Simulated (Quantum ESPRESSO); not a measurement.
HfPbO3:

```
Pb Hf O
1.0
     4.15548    0.00000    0.00000
     0.00000    4.15548    0.00000
     0.00000    0.00000    4.15548
Pb Hf O
1 1 3
Direct
  0.00000 0.00000 0.00000
  0.50000 0.50000 0.50000
  0.50000 0.50000 0.00000
  0.50000 0.00000 0.50000
  0.00000 0.50000 0.50000
```

The cell comes from a database or a generator and needn't be the stable form of this composition.

Program: Quantum ESPRESSO 7.5. Alike in all runs: task single point; level PBEsol+U; potentials or basis GBRV 1.5 PBEsol; no spin polarisation; cell as given; k mesh 7 × 7 × 7; cutoff (eV) 612; smearing fermi-dirac 0.05 eV.

Task: Order these runs on this cell by their pressure, lowest first.
A. U Hf d U = 1 eV
B. U Hf d U = 5 eV
C. U Hf d U = 8 eV

Result: A (-4.7 GPa), B (-1.8 GPa), C (0.8 GPa).

Cost: 3 timed runs behind this (PBEsol+U single point; inputs of 5 atoms) needed 34 to 42 s of wall time each, on 2 MPI ranks of AMD EPYC 7R43 (Zen 3). The hosts were shared with other jobs, which can slow a run.
